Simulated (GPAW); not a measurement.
# Ru (P6_3/mmc) in GPAW: notebook

Runs on Ru. Level: PBEsol. Tasks: relaxation of cell and atoms.

All numbers are computed with GPAW 26.7.0; they aren't measurements. Logs are shortened: lines on timing, memory, paths and dates and some standing lists are left out, and cuts for length are marked. The log counts tension as positive stress, the text compression.

### Step 1. The structure

It takes space group P6_3/mmc (No. 194, hexagonal). The conventional cell has a = 2.706 Å, b = 2.706 Å, c = 4.282 Å, α = 90.00°, β = 90.00°, γ = 120.00°. Ru (site symmetry -6m2) has 12 Ru at 2.65 to 2.71 Å as nearest neighbours.

### Step 2. Relaxation of cell and atoms, PBEsol, target pressure 10 GPa, at which the enthalpy is minimised

Contents of run.py:

```python
from ase import Atoms
from ase.filters import FrechetCellFilter
from ase.io import write
from ase.optimize import BFGS
from ase.units import GPa
from gpaw import GPAW, PW, setup_paths

setup_paths.insert(0, '.')

atoms = Atoms(['Ru', 'Ru'],
              cell=[[2.7058, 0.0, 0.0],
                    [-1.3529, 2.3432915376, 0.0],
                    [0.0, 0.0, 4.2819]],
              scaled_positions=[[0.6666666667, 0.3333333333, 0.75],
                                [0.3333333333, 0.6666666667, 0.25]],
              pbc=True)

calc = GPAW(mode=PW(600),
            xc='PBEsol',
            kpts={'size': (8, 8, 5), 'gamma': True},
            occupations={'name': 'fermi-dirac', 'width': 0.05},
            nbands=29,
            convergence={'density': 1e-05, 'forces': 0.0001},
            maxiter=150,
            txt='gpaw.txt')
atoms.calc = calc
opt = BFGS(FrechetCellFilter(atoms, scalar_pressure=10 * GPa), trajectory='relax.traj', logfile='-')
done = opt.run(fmax=0.02, steps=60)
calc.write('gs.gpw')
write('result.traj', atoms)
print('Converged:', done)
print('Cell:', atoms.cell.cellpar().round(4))
print('Volume:', round(atoms.get_volume(), 4))
print(atoms.get_scaled_positions().round(5))
```

Potentials or basis: PAW data sets generated in the run's folder for this functional, pw.

Started as:

```sh
$ gpaw-setup -f PBEsol Ru
$ OMP_NUM_THREADS=1 python run.py
```

gpaw.txt:

```text
__  _  _
 | _ |_)|_||  |
 |__||  | ||/\| - 26.7.0

Input parameters:
  mode=PW(ecut=600.0),
  convergence={'density': 1e-05, 'forces': 0.0001},
  kpts=MonkhorstPack(size=(8, 8, 5), gamma=True),
  maxiter=150,
  nbands=29,
  occupations=Occupations(name='fermi-dirac', width=0.05),
  xc=XC(name='PBEsol')

Diagonalizing LCAO Hamiltonian
Converting LCAO to pw mode

          Ru

        Ru

Atoms  # Å, Bohr magnetons
|   | symbol |         x |        y |        z |    initial magnetic moments |
|---|--------|-----------|----------|----------|-----------------------------|
| 0 |     Ru |  1.352900 | 0.781097 | 3.211425 | ( 0.0000,  0.0000,  0.0000) |
| 1 |     Ru | -0.000000 | 1.562194 | 1.070475 | ( 0.0000,  0.0000,  0.0000) |

Unit cell  # Å
| periodic |         x |        y |        z |  lengths |     angles |
|----------|-----------|----------|----------|----------|------------|
|      yes |  2.705800 | 0.000000 | 0.000000 | 2.705800 |  90.000000 |
|      yes | -1.352900 | 2.343292 | 0.000000 | 2.705800 |  90.000000 |
|      yes |  0.000000 | 0.000000 | 4.281900 | 4.281900 | 120.000000 |

Number of symmetries: 12
Symmetry operations  # r_c * U_cc + t_c -> r_c
|    | kind |            matrix            |
|----|------|------------------------------|
|  0 |  σ   |  1, 1, 0,  0,-1, 0,  0, 0, 1 |
|  1 |  S6  |  1, 1, 0, -1, 0, 0,  0, 0,-1 |
|  2 |  E   |  1, 0, 0,  0, 1, 0,  0, 0, 1 |
|  3 |  C2  |  1, 0, 0, -1,-1, 0,  0, 0,-1 |
|  4 |  C2  |  0, 1, 0,  1, 0, 0,  0, 0,-1 |
|  5 |  C3  |  0, 1, 0, -1,-1, 0,  0, 0, 1 |
|  6 |  S6  |  0,-1, 0,  1, 1, 0,  0, 0,-1 |
|  7 |  σ   |  0,-1, 0, -1, 0, 0,  0, 0, 1 |
|  8 |  σ   | -1, 0, 0,  1, 1, 0,  0, 0, 1 |
|  9 |  i   | -1, 0, 0,  0,-1, 0,  0, 0,-1 |
| 10 |  C3  | -1,-1, 0,  1, 0, 0,  0, 0, 1 |
| 11 |  C2  | -1,-1, 0,  0, 1, 0,  0, 0,-1 |
[... 184 lines left out ...]
          Ru

        Ru

Atoms  # Å, Bohr magnetons
|   | symbol |         x |        y |        z |    initial magnetic moments |
|---|--------|-----------|----------|----------|-----------------------------|
| 0 |     Ru |  1.338982 | 0.773062 | 3.176221 | ( 0.0000,  0.0000,  0.0000) |
| 1 |     Ru | -0.000000 | 1.546123 | 1.058741 | ( 0.0000,  0.0000,  0.0000) |

Unit cell  # Å
| periodic |         x |        y |        z |  lengths |     angles |
|----------|-----------|----------|----------|----------|------------|
|      yes |  2.677964 | 0.000000 | 0.000000 | 2.677964 |  90.000000 |
|      yes | -1.338982 | 2.319185 | 0.000000 | 2.677964 |  90.000000 |
|      yes | -0.000000 | 0.000000 | 4.234961 | 4.234961 | 120.000000 |

Number of symmetries: 12
Symmetry operations  # r_c * U_cc + t_c -> r_c
|    | kind |            matrix            |
|----|------|------------------------------|
|  0 |  σ   |  1, 1, 0,  0,-1, 0,  0, 0, 1 |
|  1 |  S6  |  1, 1, 0, -1, 0, 0,  0, 0,-1 |
|  2 |  E   |  1, 0, 0,  0, 1, 0,  0, 0, 1 |
|  3 |  C2  |  1, 0, 0, -1,-1, 0,  0, 0,-1 |
|  4 |  C2  |  0, 1, 0,  1, 0, 0,  0, 0,-1 |
|  5 |  C3  |  0, 1, 0, -1,-1, 0,  0, 0, 1 |
|  6 |  S6  |  0,-1, 0,  1, 1, 0,  0, 0,-1 |
|  7 |  σ   |  0,-1, 0, -1, 0, 0,  0, 0, 1 |
|  8 |  σ   | -1, 0, 0,  1, 1, 0,  0, 0, 1 |
|  9 |  i   | -1, 0, 0,  0,-1, 0,  0, 0,-1 |
| 10 |  C3  | -1,-1, 0,  1, 0, 0,  0, 0, 1 |
| 11 |  C2  | -1,-1, 0,  0, 1, 0,  0, 0,-1 |
[... 165 lines left out ...]
No gap
No difference between direct/indirect transitions

Stress tensor  # eV/Ang^3
|         x |         y |         z |
|-----------|-----------|-----------|
| -0.020006 |  0.000000 |  0.000000 |
|  0.000000 | -0.020006 | -0.000000 |
|  0.000000 | -0.000000 | -0.018742 |

Forces  # eV/Ang
|        x |       y |        z |
|----------|---------|----------|
|  0.00000 | 0.00000 |  0.00003 |  # Ru   0
| -0.00000 | 0.00000 | -0.00003 |  # Ru   1

Interpolating wave functions to new cell

          Ru

        Ru

Atoms  # Å, Bohr magnetons
|   | symbol |         x |        y |        z |    initial magnetic moments |
|---|--------|-----------|----------|----------|-----------------------------|
| 0 |     Ru |  1.330398 | 0.768105 | 3.155253 | ( 0.0000,  0.0000,  0.0000) |
| 1 |     Ru | -0.000000 | 1.536211 | 1.051751 | ( 0.0000,  0.0000,  0.0000) |

Unit cell  # Å
| periodic |         x |         y |        z |  lengths |     angles |
|----------|-----------|-----------|----------|----------|------------|
|      yes |  2.660795 | -0.000000 | 0.000000 | 2.660795 |  90.000000 |
|      yes | -1.330398 |  2.304316 | 0.000000 | 2.660795 |  90.000000 |
|      yes | -0.000000 |  0.000000 | 4.207004 | 4.207004 | 120.000000 |

Number of symmetries: 12
Symmetry operations  # r_c * U_cc + t_c -> r_c
|    | kind |            matrix            |
|----|------|------------------------------|
|  0 |  σ   |  1, 1, 0,  0,-1, 0,  0, 0, 1 |
|  1 |  S6  |  1, 1, 0, -1, 0, 0,  0, 0,-1 |
|  2 |  E   |  1, 0, 0,  0, 1, 0,  0, 0, 1 |
|  3 |  C2  |  1, 0, 0, -1,-1, 0,  0, 0,-1 |
|  4 |  C2  |  0, 1, 0,  1, 0, 0,  0, 0,-1 |
|  5 |  C3  |  0, 1, 0, -1,-1, 0,  0, 0, 1 |
|  6 |  S6  |  0,-1, 0,  1, 1, 0,  0, 0,-1 |
|  7 |  σ   |  0,-1, 0, -1, 0, 0,  0, 0, 1 |
|  8 |  σ   | -1, 0, 0,  1, 1, 0,  0, 0, 1 |
|  9 |  i   | -1, 0, 0,  0,-1, 0,  0, 0,-1 |
| 10 |  C3  | -1,-1, 0,  1, 0, 0,  0, 0, 1 |
| 11 |  C2  | -1,-1, 0,  0, 1, 0,  0, 0,-1 |
[... 102 lines left out ...]
convergence criteria:
- Maximum integral of absolute [dens]ity change: 1e-05 electrons / valence electron
- Maximum change in the atomic [forces] across last 2 cycles: 0.0001 eV/Ang OR
Maximum error relative to the maximum force is below inf
- Maximum [total energy] change in last 3 cyles: 0.0005 eV / valence electron
- Maximum integral of absolute [eigenst]ate change: 4e-08 eV^2 / valence electron
maximum number of iterations: 150

SCF iterations
|iter     | |      energy | eigst |  dens |force |
|---------|-|-------------|-------|-------|------|
|iter:   1| |  -20.850448 | -2.02 |       |      |
|iter:   2| |  -20.843170 | -4.65 | -1.93 |      |
|iter:   3| |  -20.819396 | -3.45 | -1.99 |      |
|iter:   4| |  -20.820344 | -5.22 | -2.96 |      |
|iter:   5| |  -20.820827c| -5.30 | -3.17 |      |
|iter:   6| |  -20.820830c| -7.77c| -4.08 |      |
|iter:   7| |  -20.820831c| -8.03c| -4.35 |      |
|iter:   8| |  -20.820831c| -9.29c| -5.58c|      |
|iter:   9| |  -20.820831c| -9.84c| -6.06c|-3.96 |
|iter:  10| |  -20.820831c|-10.74c| -6.83c|-4.21c|

Converged in 10 steps
Energy contributions relative to reference atoms: (reference = -246364.077492)

Energy contributions:
  Kinetic:           0.467063
  Coulomb:          -6.233246
  Zero:             -0.447605
  External:          0.000000
  Xc:              -14.602499
  Entropy:          -0.009089
  Spinorbit:         0.000000
  ----------------------------
  Free energy:     -20.825376
  Extrapolated:    -20.820831

dipole moment: (0.000000, 0.000000, 0.000001)  # |e|*Ang

Fermi level: 14.279
Eigenvalues  # (at kpt = [0.000, 0.000, 0.000])
| band index |      eig [eV] | occ [0-2] |
|------------|---------------|-----------|
|          0 |       -58.872 |     2.000 |
|        ... |               |           |
|          9 |         7.694 |     2.000 |
|         10 |        11.484 |     2.000 |
|         11 |        11.484 |     2.000 |
|         12 |        11.683 |     2.000 |
|         13 |        12.227 |     2.000 |
|         14 |        12.227 |     2.000 |
[... 31 lines left out ...]
          Ru

        Ru

Atoms  # Å, Bohr magnetons
|   | symbol |         x |        y |        z |    initial magnetic moments |
|---|--------|-----------|----------|----------|-----------------------------|
| 0 |     Ru |  1.330875 | 0.768381 | 3.156947 | ( 0.0000,  0.0000,  0.0000) |
| 1 |     Ru | -0.000000 | 1.536762 | 1.052316 | ( 0.0000,  0.0000,  0.0000) |

Unit cell  # Å
| periodic |         x |        y |         z |  lengths |     angles |
|----------|-----------|----------|-----------|----------|------------|
|      yes |  2.661749 | 0.000000 | -0.000000 | 2.661749 |  90.000000 |
|      yes | -1.330875 | 2.305142 |  0.000000 | 2.661749 |  90.000000 |
|      yes | -0.000000 | 0.000000 |  4.209263 | 4.209263 | 120.000000 |

Number of symmetries: 12
Symmetry operations  # r_c * U_cc + t_c -> r_c
|    | kind |            matrix            |
|----|------|------------------------------|
|  0 |  σ   |  1, 1, 0,  0,-1, 0,  0, 0, 1 |
|  1 |  S6  |  1, 1, 0, -1, 0, 0,  0, 0,-1 |
|  2 |  E   |  1, 0, 0,  0, 1, 0,  0, 0, 1 |
|  3 |  C2  |  1, 0, 0, -1,-1, 0,  0, 0,-1 |
|  4 |  C2  |  0, 1, 0,  1, 0, 0,  0, 0,-1 |
|  5 |  C3  |  0, 1, 0, -1,-1, 0,  0, 0, 1 |
|  6 |  S6  |  0,-1, 0,  1, 1, 0,  0, 0,-1 |
|  7 |  σ   |  0,-1, 0, -1, 0, 0,  0, 0, 1 |
|  8 |  σ   | -1, 0, 0,  1, 1, 0,  0, 0, 1 |
|  9 |  i   | -1, 0, 0,  0,-1, 0,  0, 0,-1 |
| 10 |  C3  | -1,-1, 0,  1, 0, 0,  0, 0, 1 |
| 11 |  C2  | -1,-1, 0,  0, 1, 0,  0, 0,-1 |
[... 166 lines left out ...]
Stress tensor  # eV/Ang^3
|         x |         y |         z |
|-----------|-----------|-----------|
| -0.061938 |  0.000000 |  0.000000 |
|  0.000000 | -0.061938 |  0.000000 |
|  0.000000 |  0.000000 | -0.063174 |

Forces  # eV/Ang
|        x |        y |        z |
|----------|----------|----------|
|  0.00000 |  0.00000 | -0.00001 |  # Ru   0
| -0.00000 | -0.00000 |  0.00001 |  # Ru   1

# Writing to gs.gpw (mode='')
```

It took 2.2 min on 1 thread of Intel Xeon at 2.50GHz (Skylake/Cascade Lake), shared host; peak memory 0.2 GiB.

Results:

* Free energy: -20.8275 eV
* Relaxed volume: 12.91 Å³/atom
* Relaxed cell: a = 2.662 Å, b = 2.662 Å, c = 4.209 Å, α = 90.00°, β = 90.00°, γ = 120.00°
* Space group after relaxing (to 0.05 Å): P6_3/mmc (No. 194)
* Energy change on relaxing (the enthalpy is what falls): +4.8 meV/atom
* Ionic steps: 4
* Pressure after relaxing: 10.0 GPa
* Band gap on the k mesh: none (metal or under the smearing width)

Step by step:
| step | energy change (eV) | largest force (eV/Å) | pressure (GPa) | volume (Å³) |
| --- | --- | --- | --- | --- |
| 1 | 0.0000 | 0.0000 | -7.46 | 27.15 |
| 2 | -0.0107 | 0.0000 | 3.14 | 26.30 |
| 3 | 0.0117 | 0.0000 | 10.48 | 25.79 |
| 4 | 0.0096 | 0.0000 | 9.99 | 25.83 |

Final structure:
```
Ru
1.0
     2.66175    0.00000    0.00000
    -1.33087    2.30514    0.00000
     0.00000    0.00000    4.20926
Ru
2
Direct
  0.66667 0.33333 0.75000
  0.33333 0.66667 0.25000
```

Caveat: the real-space grid changes only in steps as the cell moves.

### Step 3. Relaxation of cell and atoms, PBEsol, target pressure 20 GPa, at which the enthalpy is minimised

run.py: that of step 2 with these lines changed.

```diff
@@ -26,3 +26,3 @@
 atoms.calc = calc
-opt = BFGS(FrechetCellFilter(atoms, scalar_pressure=10 * GPa), trajectory='relax.traj', logfile='-')
+opt = BFGS(FrechetCellFilter(atoms, scalar_pressure=20 * GPa), trajectory='relax.traj', logfile='-')
 done = opt.run(fmax=0.02, steps=60)
```

Potentials or basis: PAW data sets generated in the run's folder for this functional, pw.

Started as:

```sh
$ gpaw-setup -f PBEsol Ru
$ OMP_NUM_THREADS=1 python run.py
```

It took 2.4 min on 1 thread of Intel Xeon at 2.50GHz (Skylake/Cascade Lake), shared host; peak memory 0.21 GiB.

It converged, with:

```
Free energy                                            : -20.7691 eV
Relaxed volume                                         : 12.61 Å³/atom
Relaxed cell                                           : a = 2.640 Å, b = 2.640 Å, c = 4.178 Å, α = 90.00°, β = 90.00°, γ = 120.00°
Space group after relaxing (to 0.05 Å)                 : P6_3/mmc (No. 194)
Energy change on relaxing (the enthalpy is what falls) : +34.0 meV/atom
Ionic steps                                            : 5
Pressure after relaxing                                : 20.0 GPa
Band gap on the k mesh                                 : none (metal or under the smearing width)
```

Stress tensor (GPa, compression positive):
```
19.87  0.00  0.00
 0.00 19.87  0.00
 0.00  0.00 20.17
```

Step by step:
```tsv
step	energy change (eV)	largest force (eV/Å)	pressure (GPa)	volume (Å³)
1	0.0000	0.0000	-7.46	27.15
2	0.0094	0.0000	9.96	25.83
3	0.0758	0.0000	21.02	25.15
4	0.0680	0.0000	19.97	25.21
5	0.0680	0.0000	19.97	25.21
```

Final structure:
```
Ru
1.0
     2.63968    0.00000    0.00000
    -1.31984    2.28603    0.00000
     0.00000    0.00000    4.17779
Ru
2
Direct
  0.66667 0.33333 0.75000
  0.33333 0.66667 0.25000
```

Levels at points of the mesh, in eV from the Fermi level:
```csv
k point,band 12,band 13,band 14,band 15,band 16,band 17,band 18,band 19,band 20,band 21
"(0.00, 0.00, 0.00)",-2.90,-2.70,-2.13,-2.13,-1.55,-1.55,1.32,1.32,1.37,11.22
"(0.50, 0.50, 0.00)",-3.37,-2.28,-1.92,-1.67,1.63,2.10,2.18,4.50,6.70,11.82
```

Caveat: the real-space grid changes only in steps as the cell moves.

[end of part 1 of 2]
